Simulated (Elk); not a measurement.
Crystal: CaS (Oldhamite).

```
CELL_PARAMETERS angstrom
0.00000 2.84300 2.84300
2.84300 0.00000 2.84300
2.84300 2.84300 0.00000
ATOMIC_POSITIONS crystal
Ca 0.00000 0.00000 0.00000
S 0.50000 0.50000 0.50000
```

Base run:

| Quantity | Value |
| --- | --- |
| Program | Elk 11.2.3 (patched build) |
| Functional | LDA |
| Potentials or basis | APW+lo |
| rgkmax | 8 |
| k mesh | 8 × 8 × 8 |
| Occupations | fermi-dirac, width 0.05 eV |
| Spin | no spin polarisation |

Its results: band gap on the k mesh 2.14 eV, indirect (least direct gap 2.97 eV).

The run is repeated on the same cell with these changes: functional from LDA to TB-mBJ. What comes out?

Band gap on the k mesh 3.32 eV, indirect (least direct gap 4.05 eV).

Caveats: this is a model potential without an energy functional, so only levels have meaning (some runs).

Wall time of the runs with 2 atoms in the input: LDA band structure, 6.2 s; TB-mBJ band structure, 28 s. They ran on 4 threads of Arm Neoverse V1. Each time covers all that its run computed. The hosts were shared, so the times are rough.
